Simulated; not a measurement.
SrCl2:

```xyz
3
Lattice="0.0000 3.4884 3.4884 3.4884 0.0000 3.4884 3.4884 3.4884 0.0000" Properties=species:S:1:pos:R:3 pbc="T T T"
Sr    0.0000    0.0000    0.0000
Cl    5.2325    5.2325    5.2325
Cl    1.7442    1.7442    1.7442
```

Base run:

| Property | Result |
| --- | --- |
| Program | unnamed code |
| Functional | PBE |
| Potentials or basis | all-electron LAPW, scalar-relativistic |
| Cutoff | 144 eV (chosen from the basis error) |
| Basis error allowed | 0.002 eV/atom |
| k mesh | 7 × 7 × 7 |
| Occupations | fermi-dirac, width 0.05 eV |
| Spin | no spin polarisation |

Its results: band gap on the k mesh 5.38 eV, indirect (least direct gap 5.68 eV); pressure 1.0 GPa.

**Question.** After a change of settings the same cell gave: band gap on the k mesh 6.00 eV, indirect (least direct gap 6.20 eV); pressure 0.3 GPa. Which change was it?
A. functional from PBE to PBEsol
B. functional from PBE to r2SCAN
C. functional from PBE to LDA

**Answer.** B.

r2SCAN gives the wider gap, since meta-GGAs in the generalised Kohn-Sham scheme recover part of the derivative discontinuity.

Wall time of the runs with 3 atoms in the input: PBEsol band structure, 4.7 s; LDA band structure, 4.8 s; PBE band structure, 5.7 s; r2SCAN band structure, 5.9 s. They ran on 2 threads of Arm Neoverse V2. Each time covers all that its run computed. The hosts were shared, so the times are rough. The program was a development build.
